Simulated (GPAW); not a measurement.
The system is CaCd.

```xyz
2
Lattice="3.8093 0.0000 0.0000 0.0000 3.8093 0.0000 0.0000 0.0000 3.8093" Properties=species:S:1:pos:R:3 pbc="T T T"
Cd    1.9046    1.9046    1.9046
Ca    0.0000    0.0000    0.0000
```

The cell comes from a database or a generator and needn't be the stable form of this composition.

* Program: GPAW 26.7.0
* Task: single point
* Functional: PBE
* Potentials or basis: GPAW PAW data sets (gpaw-data 1.2.1)
* Cutoff: 600 eV
* Basis: pw
* k mesh: 7 × 7 × 7
* Occupations: fermi-dirac, width 0.05 eV
* Spin: no spin polarisation

On this cell: pressure 1.0 GPa; largest force zero by symmetry; band gap on the k mesh none (metal or under the smearing width).

The same run follows on a disturbed copy (atoms moved at random, drawn with an rms of 0.05 Å):

```
CELL_PARAMETERS angstrom
3.80926 0.00000 0.00000
0.00000 3.80926 0.00000
0.00000 0.00000 3.80926
ATOMIC_POSITIONS crystal
Cd 0.49204 0.49738 0.49837
Ca 0.99264 0.01203 0.99963
```

Task: What changes?

Result: The energy (extrapolated to zero smearing) moves by +1.8 meV/atom; pressure 1.0 GPa; largest force 0.131 eV/Å; band gap on the k mesh none (metal or under the smearing width).

Forces in eV/Å, atoms in the order of the input:
```
Cd   0.005  0.130  0.011
Ca  -0.005 -0.130 -0.011
```

Of two timed runs behind this (PBE single point; inputs of 2 atoms), the shorter needed 11 s of wall time and the longer 82 s, on one thread of Arm Neoverse V2. The hosts were shared with other jobs.
